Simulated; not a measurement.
## EuO under changes of volume

One of the cells (17.013 Å³/atom); the others are scaled copies at fixed shape and fractional positions:

```
Eu O
1.0
     0.00000    2.57195    2.57195
     2.57195    0.00000    2.57195
     2.57195    2.57195    0.00000
Eu O
1 1
Direct
  0.00000 0.00000 0.00000
  0.50000 0.50000 0.50000
```

| Quantity | Value |
| --- | --- |
| Program | unnamed code |
| Functional | r2SCAN |
| Potentials or basis | built-in PAW |
| Cutoff | 500 eV (not typed: the program's choice for these potentials) |
| k mesh | 9 × 9 × 9 |
| Occupations | fermi-dirac, width 0.05 eV |
| Spin | collinear spin, ferromagnetic start |
| Starting moments | [7.0, 0.0] μB |

```csv
volume (Å³/atom),energy over the lowest point (meV/atom),pressure (GPa),moment (μB per cell)
15.992,0.00,0.6,6.98
16.333,?,?,?
16.673,6.65,-3.6,6.99
17.013,16.05,-5.3,6.99
17.354,28.80,-6.8,6.99
17.694,44.52,-8.1,7.00
18.034,62.94,-9.3,7.00
```

Question: What does the run at 16.333 Å³/atom give?

Answer: Energy over the lowest point 1.13 meV/atom; pressure -1.6 GPa; moment 6.98 μB per cell.

Worked out: A Birch-Murnaghan fit of order 3 (a polynomial in V^(-2/3)) to the other rows has its minimum at 16.08 Å³/atom with B0 = V·E''(V) = 106 GPa and B' = 4.8. It gives 1.16 meV/atom at 16.333 Å³/atom, against the run's 1.13, and -dE/dV = -1.6 GPa, against -1.6. A straight line through the other rows of the moment, of slope 0.00965 μB per Å³/atom, gives 6.98 μB, against the run's 6.98.

Energies are extrapolated to zero smearing.

Caveats: the magnetic or orbital state may not be the lowest; a cell with one magnetic atom can't hold antiferromagnetic order, which such compounds often take; without U or exact exchange the f levels are misplaced, which can close gaps and shift moments and volumes; the PAW data sets come from PBE, with cores solved anew for the run's functional, which leaves a small shift of forces and pressure.

Timing: 7 timed runs behind this (r2SCAN single point; inputs of 2 atoms) took 5 to 6.2 s of wall time each (median 5.6 s), on 2 threads of Intel Xeon at 2.6 GHz (Ice Lake). Launch command: `dft run input.yaml --threads 2 --pin off --max-ram 5632MiB --backend cpu --events-out ev --progress --plain --runs-dir out`. The hosts were shared with other jobs. The program was a development build.
